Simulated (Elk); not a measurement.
# PbF2 (Fluorocronite) under changes of volume

One of the cells (17.354 Å³/atom); the others are scaled copies at fixed shape and fractional positions:

```
CELL_PARAMETERS angstrom
0.00000 2.96366 2.96366
2.96366 0.00000 2.96366
2.96366 2.96366 0.00000
ATOMIC_POSITIONS crystal
Pb 0.00000 0.00000 0.00000
F 0.75000 0.75000 0.75000
F 0.25000 0.25000 0.25000
```

```yaml
Program: Elk 11.2.3 (patched build)
Functional: PBEsol
Potentials_or_basis: APW+lo converged
rgkmax: 10
k_mesh: 8 × 8 × 8
Occupations: fermi-dirac, width 0.05 eV
Spin: no spin polarisation
```

```tsv
volume (Å³/atom)	energy over the lowest point (meV/atom)	gap on the mesh (eV)
16.313	?	?
16.660	2.72	4.29
17.007	0.00	4.30
17.354	0.72	4.31
17.701	4.52	4.31
18.048	11.04	4.31
18.395	20.01	4.30
```

Problem. What does the run at 16.313 Å³/atom give?

Solution. Energy over the lowest point 9.34 meV/atom; gap on the mesh 4.28 eV.

Worked out: A Birch-Murnaghan fit of order 3 (a polynomial in V^(-2/3)) to the other rows has its minimum at 17.10 Å³/atom with B0 = V·E''(V) = 76 GPa and B' = 4.7. It gives 9.31 meV/atom at 16.313 Å³/atom, against the run's 9.34. A parabola through the other rows of the gap, of slope 1.01 eV per unit of ln V there, extrapolates to 4.27 eV, against the run's 4.28.

Energies are extrapolated to zero smearing.

Caveats: spin-orbit coupling is left out, which as a rule narrows the gap of such compounds by several tenths of an eV; some core charge leaks from the spheres.

A mesh can miss the band edges.

Time and hardware: 7 timed runs behind this (PBEsol equation of state; inputs of 3 atoms) needed 27 to 31 s of wall time each (median 30 s), on 8 threads of Arm Neoverse V2. Launch command: `OMP_NUM_THREADS=8 elk`. The hosts were shared, so the times are rough.
